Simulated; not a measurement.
A run of the program is set up as follows.

Contents of input:

```
crystal:
  lattice:
    - [3.639, 0.0, 0.0]
    - [-1.8195, 3.1514664444, 0.0]
    - [0.0, 0.0, 5.868]
  atoms:
    - { symbol: Sn, position: [0.0, 0.0, 0.0] }
    - { symbol: S, position: [0.6666666667, 0.3333333333, 0.75] }
    - { symbol: S, position: [0.3333333333, 0.6666666667, 0.25] }
hamiltonian:
  xc: hse06
  pseudopotentials: { kind: paw }
kpoints:
  mp_grid: { grid: [6, 6, 4] }
  band_path:
    path:
      - [[0.0, 0.0, 0.0], [0.5, 0.0, 0.0], [0.3333333333, 0.3333333333, 0.0], [0.0, 0.0, 0.0], [0.0, 0.0, 0.5], [0.5, 0.0, 0.5], [0.3333333333, 0.3333333333, 0.5], [0.0, 0.0, 0.5]]
      - [[0.5, 0.0, 0.5], [0.5, 0.0, 0.0]]
      - [[0.3333333333, 0.3333333333, 0.0], [0.3333333333, 0.3333333333, 0.5]]
    npoints: 4
scf:
  occupations: { method: fermi_dirac, width: 0.05 }
  n_extra_bands: 7
output:
  forces: true
  stress: true
  eigenvalues: true
  fatbands: false
```

(1) What does it give for the pressure?

(2) Estimate the band gap along the path.

Answers

(1) 1.1 GPa.

(2) 2.32 eV, indirect (least direct gap 2.80 eV).

Caveat: spin-orbit coupling is left out, which moves the levels of the heavy elements; this functional lacks dispersion, which binds the layers, so the pressure and a relaxed spacing across them are unreliable; the PAW data sets come from PBE, with cores solved anew for the run's functional, which leaves a small shift of forces and pressure; the thresholds are loose for stress.

Timing: the HSE06 band structure behind this (3 atoms in its input) took 68 s (wall time) on one NVIDIA H100 GPU, with 2 threads of AMD EPYC 7R13 (Zen 3). The host was shared, so the time is rough. The program was a development build.
